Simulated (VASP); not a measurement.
The system is Tl2S.

```
Tl S
1.0
     4.05000    0.00000    0.00000
    -2.02500    3.50740    0.00000
     0.00000    0.00000    6.06333
Tl S
2 1
Cartesian
  2.0250 1.1691 1.6626
  0.0000 2.3383 4.4008
  0.0000 0.0000 0.0000
```

The cell comes from a database or a generator and needn't be the stable form of this composition.

```yaml
Program: VASP 6.6.1
Task: single point
Functional: PBE
Potentials_or_basis: VASP PAW PBE potentials, release 64 (Tl_d, S)
Cutoff: 520 eV
k_mesh: 8 × 8 × 5
Occupations: fermi-dirac, width 0.05 eV
Spin: no spin polarisation
```

On this cell: pressure 3.5 GPa; largest force 0.160 eV/Å; band gap on the k mesh none (metal or under the smearing width).

The same run follows on a disturbed copy (atoms moved at random, drawn with an rms of 0.05 Å):

```
CELL_PARAMETERS angstrom
4.05000 0.00000 0.00000
-2.02500 3.50740 0.00000
0.00000 0.00000 6.06333
ATOMIC_POSITIONS crystal
Tl 0.67366 0.33851 0.26371
Tl 0.32460 0.66019 0.73228
S 0.00736 0.00860 0.99351
```

What changes?

The energy (extrapolated to zero smearing) moves by +12.7 meV/atom; pressure 4.6 GPa; largest force 0.578 eV/Å; band gap on the k mesh none (metal or under the smearing width).

Forces on the atoms (eV/Å):
```
Tl  -0.023  0.001  0.434
Tl   0.066  0.107 -0.564
S   -0.043 -0.108  0.130
```

Stress tensor (GPa, compression positive):
```
 4.50 -0.11 -0.19
-0.11  4.75 -0.24
-0.19 -0.24  4.45
```

Cost: of two timed runs behind this (PBE single point; inputs of 3 atoms), the shorter needed 1.8 min of wall time and the longer 8.3 min, on one MPI rank of AMD EPYC 7R43 (Zen 3). Launch command: `mpirun -np 1 vasp_std > vasp.out`. The hosts were shared with other jobs.
